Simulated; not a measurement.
# TlF: pressure against volume

The task here is to estimate one member of a computed series from the others.

Computed with an electronic-structure code (DFT PBE, scalar-relativistic, unless a step's input says otherwise).

### The structure to begin with

The structure is tetragonal, space group I4/mmm (No. 139). The conventional cell has a = 3.771 Å, b = 3.771 Å, c = 6.115 Å, α = 90.00°, β = 90.00°, γ = 90.00°. Tl (site symmetry 4/mmm) is surrounded by 6 F at 2.67 to 3.06 Å. Around F (site symmetry 4/mmm) lie 6 Tl at 2.67 to 3.06 Å.

As a file:

```
CELL_PARAMETERS angstrom
-1.88550 1.88550 3.05750
1.88550 -1.88550 3.05750
1.88550 1.88550 -3.05750
ATOMIC_POSITIONS crystal
Tl 0.00000 0.00000 0.00000
F 0.50000 0.50000 0.00000
```

The cell is a deposited one (Crystallography Open Database entry 1542071); the temperature and pressure of the measurement aren't taken into account, and nothing was relaxed.

Atoms are numbered in the order of the input: Tl1, F2.

The first run:

File input.yaml:

```yaml
crystal:
  lattice:
    - [-1.8473370339, 1.8473370339, 2.9956154766]
    - [1.8473370339, -1.8473370339, 2.9956154766]
    - [1.8473370339, 1.8473370339, -2.9956154766]
  atoms:
    - { symbol: Tl, position: [0.0, 0.0, 0.0] }
    - { symbol: F, position: [0.5, 0.5, 0.0] }
kpoints:
  mp_grid: { grid: [10, 10, 10] }
scf:
  occupations: { method: fermi_dirac, width: 0.02 }
hamiltonian:
  xc: pbe
  pseudopotentials: { kind: all_electron, lapw: { basis_error: 0.00025 } }
output:
  forces: true
  stress: true
  eigenvalues: true
```

On the command line:

```console
$ dft run input.yaml --threads 1 --pin off --max-ram 2048MiB --backend cpu --events-out ev --progress --plain --runs-dir out
```

Among the steps run: Volume × 0.9405, LAPW; Volume × 0.9405, PAW; Volume × 0.9405, crystal datasets; Volume × 0.98, LAPW; Volume × 0.98, PAW; Volume × 1.02, LAPW; Volume × 1.02, PAW; Volume × 1.06, LAPW; Volume × 1.06, PAW; Volume × 1.06, crystal datasets.

One table of the session follows, with a row left open; its other results are not shown here.

| method | volume (Å³/atom) | pressure (GPa) | gap on the k mesh (eV) |
| --- | --- | --- | --- |
| LAPW | 20.446 | ? | ? |
| LAPW | 21.305 | 4.36 | 1.89 |
| LAPW | 21.739 | 3.41 | 1.97 |
| LAPW | 22.174 | 2.57 | 2.04 |
| LAPW | 23.044 | 1.13 | 2.17 |
| PAW | 20.446 | 6.58 | 1.74 |
| PAW | 21.305 | 4.37 | 1.90 |
| PAW | 21.739 | 3.42 | 1.97 |
| PAW | 22.174 | 2.57 | 2.04 |
| PAW | 23.044 | 1.13 | 2.17 |
| crystal datasets | 20.446 | 6.57 | 1.74 |
| crystal datasets | 21.739 | 3.41 | 1.97 |
| crystal datasets | 23.044 | 1.13 | 2.17 |

Estimate the missing values for LAPW, 20.446.

As computed: pressure (GPa): 6.57; gap on the k mesh (eV): 1.73.

Limits of these values: Warnings in the runs' records: gradients without spin orbit, crystal datasets made.

Timing: 13 timed runs behind this (inputs of 2 atoms) took 2.8 to 27 s of wall time each (median 13 s), on one thread of Intel Xeon 6975P-C (Granite Rapids). The hosts were shared with other jobs. The program was a development build.
